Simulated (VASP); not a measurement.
Input of a VASP 6.6.1 run:

File INCAR:

```
SYSTEM = AlPt
  ALGO = Normal
  EDIFF = 1E-6
  EDIFFG = -0.01
  ENCUT = 600
  GGA = PE
  IBRION = 2
  ISIF = 3
  ISMEAR = -1
  LASPH = .TRUE.
  LCHARG = .FALSE.
  LREAL = .FALSE.
  LWAVE = .FALSE.
  NELM = 60
  NSW = 40
  PREC = Accurate
  PSTRESS = 200
  SIGMA = 0.05
```

Contents of KPOINTS:

```
k-points
0
G
  5 5 5
  0 0 0
```

POSCAR

```
AlPt
1.0
    4.8789320700      0.0000000000      0.0000000000
    0.0000000000      4.8789320700      0.0000000000
    0.0000000000      0.0000000000      4.8789320700
Pt Al
4 4
Direct
    0.8449369400      0.6550630600      0.3449369400
    0.6550630600      0.3449369400      0.8449369400
    0.3449369400      0.8449369400      0.6550630600
    0.1550630600      0.1550630600      0.1550630600
    0.1559679000      0.3440321000      0.6559679000
    0.3440321000      0.6559679000      0.1559679000
    0.6559679000      0.1559679000      0.3440321000
    0.8440321000      0.8440321000      0.8440321000
```

Potentials or basis: VASP PAW PBE potentials, release 64 (Pt, Al).

Command:

```console
$ cat potpaw_PBE.64/Pt/POTCAR potpaw_PBE.64/Al/POTCAR > POTCAR
$ mpirun -np 1 vasp_std > vasp.out
```

(1) Estimate the band gap on the k mesh.

(2) Estimate the space group after relaxing (to 0.05 Å).

(3) What does it give for the relaxed cell?

(4) What does it give for the relaxed volume?

## Answers

(1) none (metal or under the smearing width).

(2) P2_13 (No. 198).

(3) a = 4.774 Å, b = 4.774 Å, c = 4.774 Å, α = 90.00°, β = 90.00°, γ = 90.00°.

(4) 13.60 Å³/atom.

Caveat: the cell is relaxed towards a set pressure, so the enthalpy falls and the energy may rise.

Cost: the PBE cell relaxation behind this (8 atoms in its input) needed 7.9 min (wall time) on one MPI rank of AMD EPYC 7571. The host was shared with other jobs.
